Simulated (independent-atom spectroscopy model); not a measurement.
## Microprobe k-ratios of NiAsSe

Material: NiAsSe, density 7.064 g/cm³ (from a cell in the Crystallography Open Database). k-ratios are calculated against notional pure-element standards by Monte Carlo with 8000 tracks; absorption is included, secondary fluorescence is not, and H to Be give no line.

Input settings:

```yaml
task: "epma"
elements: ["Ni", "As", "Se"]
counts: [1, 1, 1]
density: 7.064   # g/cm^3
beam_energy: 20.0   # keV
take_off_angle: 52.5   # deg
```

Beam 20 keV at normal incidence, take-off angle 52.5°.

| line | mass share (%) | k-ratio | k / mass fraction | escaping fraction | mean depth (nm) |
| --- | --- | --- | --- | --- | --- |
| Ni Kα | 27.6 | 0.296 | 1.07 | 0.98 | 310 |
| As Lα | 35.2 | 0.236 | 0.67 | 0.45 | 420 |
| Se Lα | 37.1 | 0.174 | 0.47 | 0.33 | 420 |

Run: 0.97 s of CPU time on 1 thread of Intel(R) Xeon(R) Processor @ 2.60GHz (shared host), peak memory 0.87 GiB. The time includes the standards where they had not yet been cached.
